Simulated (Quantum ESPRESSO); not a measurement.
SiO2:

```
CELL_PARAMETERS angstrom
-5.10850 3.97895 2.47825
5.10850 -3.97895 2.47825
5.10850 3.97895 -2.47825
ATOMIC_POSITIONS crystal
Si 0.14340 0.89817 0.04157
Si 0.85660 0.10183 0.95843
Si 0.14340 0.60183 0.74523
Si 0.85660 0.39817 0.25477
O 0.90569 0.90569 0.00000
O 0.90569 0.40569 0.50000
O 0.03390 0.70843 0.82547
O 0.88296 0.20843 0.17453
O 0.12464 0.73590 0.23008
O 0.50582 0.89456 0.76992
O 0.12464 0.39456 0.88874
O 0.50582 0.23590 0.11126
```

| Quantity | Value |
| --- | --- |
| Program | Quantum ESPRESSO 7.5 |
| Task | single point |
| Functional | PBE |
| Potentials or basis | SSSP 1.3 efficiency PBE |
| Cutoff | 748 eV |
| Density cutoff | 5987 eV |
| k mesh | 6 × 6 × 6 |
| Occupations | fermi-dirac, width 0.05 eV |
| Spin | no spin polarisation |

On this cell: pressure 3.3 GPa; largest force 0.441 eV/Å; band gap on the k mesh 5.73 eV, indirect (least direct gap 6.00 eV).

The same run follows on a disturbed copy (atoms moved at random, drawn with an rms of 0.05 Å):

```
CELL_PARAMETERS angstrom
-5.10850 3.97895 2.47825
5.10850 -3.97895 2.47825
5.10850 3.97895 -2.47825
ATOMIC_POSITIONS crystal
Si 0.14761 0.90299 0.04858
Si 0.85654 0.10382 0.96193
Si 0.14183 0.59638 0.73957
Si 0.84834 0.39405 0.24565
O 0.91008 0.90612 0.00004
O 0.89741 0.39635 0.49266
O 0.02957 0.70688 0.82282
O 0.87897 0.20335 0.17530
O 0.12114 0.73348 0.23198
O 0.51268 0.90001 0.76864
O 0.13055 0.39276 0.89807
O 0.51011 0.24361 0.11510
```

Task: What changes?

Result: The energy moves by +24.1 meV/atom; pressure 2.4 GPa; largest force 2.211 eV/Å; band gap on the k mesh 5.59 eV, indirect (least direct gap 5.88 eV).

Forces on the atoms (eV/Å):
```
Si  -1.791 -0.631  0.175
Si  -1.711  0.831 -0.320
Si   0.899  0.251 -0.275
Si   0.447  2.125  0.406
O    1.368 -1.121 -0.117
O    0.536  0.807  0.361
O   -0.276  0.674  0.230
O    0.622  0.378 -0.282
O    0.095  0.187  0.609
O   -0.179 -0.626 -1.239
O   -0.150 -1.472  1.643
O    0.141 -1.404 -1.189
```

Stress tensor (GPa, compression positive):
```
 0.81 -0.27 -1.09
-0.27  3.10  1.46
-1.09  1.46  3.21
```

A k mesh can miss the band edges.

Run times: of two timed runs behind this (PBE single point; inputs of 12 atoms), the shorter needed 3.6 min of wall time and the longer 8 min, on 2 MPI ranks of Arm Neoverse V2. Launch command: `OMP_NUM_THREADS=1 mpirun -n 2 pw.x -nk 2 -in pw.in > pw.out`. The hosts were shared, so the times are rough.
